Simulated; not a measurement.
## Settings and field gradients in V₂O₅

Cell: a structure deposited in the COD.

Space group Pmmn:1 (No. 59); a = 3.5710, b = 11.5440, c = 4.3830 Å.

| site | Wyckoff | site symmetry | x | y | z |
| --- | --- | --- | --- | --- | --- |
| V | 4e | m.. | 0.0000 | 0.3512 | 0.8914 |
| O5 | 4e | m.. | 0.0000 | 0.1809 | 0.0028 |
| O9 | 4e | m.. | 0.0000 | 0.3545 | 0.5303 |
| O13 | 2b | mm2 | 0.0000 | 0.5000 | 0.9992 |

One atom of each set is listed.

Reference run. All values are calculated (DFT, PBE, plane waves and PAW, scalar-relativistic, 420 eV cutoff, Γ-centred 6×2×5 k-points, Fermi–Dirac smearing 0.02 eV), not measured.

It gives V_zz (10²¹ V/m²) O13 -6.08 (η 0.01), V -0.70 (η 0.31), among others. Each of these runs changes the input as listed (caps on SCF iterations aside):

A. scf.initial_density.chi_scale: not typed → 0.3; basis.ecutwfc: not typed → 200 eV
B. scf.occupations.method: fermi_dirac → gaussian; scf.occupations.width: 0.02 → 0.3

(1) How does each run end, and how far do the gradients move?

Answers

(1) 

| run | O13 V_zz (η) | V V_zz (η) | largest change of a gradient tensor, all atoms | note |
| --- | --- | --- | --- | --- |
| A | -5.04 (0.12) | 0.21 (0.80) | 1.22 | converged; cutoff below the recommended one; on V the largest value lies along another axis |
| B | -6.08 (0.01) | -0.70 (0.31) | 0.00 | converged |

Run A moves them most, on O5 (V_zz from -5.15 to -4.03); against its own size the tensor moves most on V among sites above 0.3 (by 0.62, V_zz from -0.70 to 0.21).

In run A the shift comes from basis.ecutwfc: the other keys steer the path to self-consistency or leave the density as it is.

Time and hardware: 3 timed runs behind this (inputs of 14 atoms) took 21 to 32 s of wall time each, on one thread of Arm Neoverse V1. Launch command: `dft run input.yaml --threads 1 --pin off --max-ram 2560MiB --backend cpu --events-out ev --progress --plain --runs-dir out`. The hosts were shared with other jobs. The program was a development build.
